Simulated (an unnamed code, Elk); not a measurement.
**E(q) of Ni (Im-3m)**

```
Ni
1.0
    -1.38372    1.38372    1.38372
     1.38372   -1.38372    1.38372
     1.38372    1.38372   -1.38372
Ni
1
Direct
  0.00000 0.00000 0.00000
```

The geometry is a structure from the Materials Project, held fixed and not relaxed.

The runs share PBE, 16×16×16 k mesh, Fermi–Dirac smearing of 0.05 eV. PAW means the unnamed code on its default frozen-core files; LAPW is all-electron LAPW in the unnamed code; Elk is version 11.2.3 with local patches, all-electron APW+lo. Site moments are integrated in spheres about the atoms, whose radii differ between the methods. Start moments of the first PAW run (μB): Ni 0.6.

Flat spirals without spin–orbit coupling: moments start in the xy plane and turn about z by q·R from cell to cell, and their directions inside a cell are free. q runs from Γ to N = (0.000, 0.000, 0.500) in reciprocal cell vectors. Energies count from each method's run at q = 0. Each q is a vector of the k mesh, and the mesh is shifted by q/2 where needed, so that both spin components are sampled on the same points as at q = 0. In the unnamed code a GGA is taken by the program's default for non-collinear spins.

```csv
fraction of Γ–N,q (1/Å),ΔF PAW (meV/cell),ΔF LAPW (meV/cell),ΔF Elk (meV/cell),"largest moment, PAW (μB)"
0.000,0.000,0.0,0.0,0.0,0.57
0.250,0.401,+6.9,–,+6.4,?
0.500,0.803,+14.8,–,–,0.00
0.750,1.204,+14.8,+15.2,–,0.00
1.000,1.605,+14.8,+15.2,?,0.00
```

**Question.** Give the missing entry: row "0.250", column "largest moment, PAW (μB)".

**Answer.** 0.47.

**Question.** Fill in "ΔF Elk (meV/cell)" for the row "1.000".

**Answer.** +12.8.

q = 0 is the lowest point of the line, so the state at q = 0 is stable against these spirals.

**Question.** A further pair of PAW runs: cone of 15 degrees at 0.25 of the way from Γ to N (directions held, energy taken at the target), against the same at q = 0. What is the energy difference?

**Answer.** +0.5 meV/cell, with a largest moment of 0.57 μB.

Elk makes no search for lower states. The unnamed-code runs typed with the search for lower states off end where their start leads. The magnetic state is the one that this cell and start allow. It needn't be the compound's measured order, which may need a larger cell or be absent.

Wall-clock times: unnamed code (10 runs), 13 s to 8.8 min each. They ran on 2 threads of Arm Neoverse V1. The times give a sense of scale. The hosts were shared, and the unnamed code was a development build.
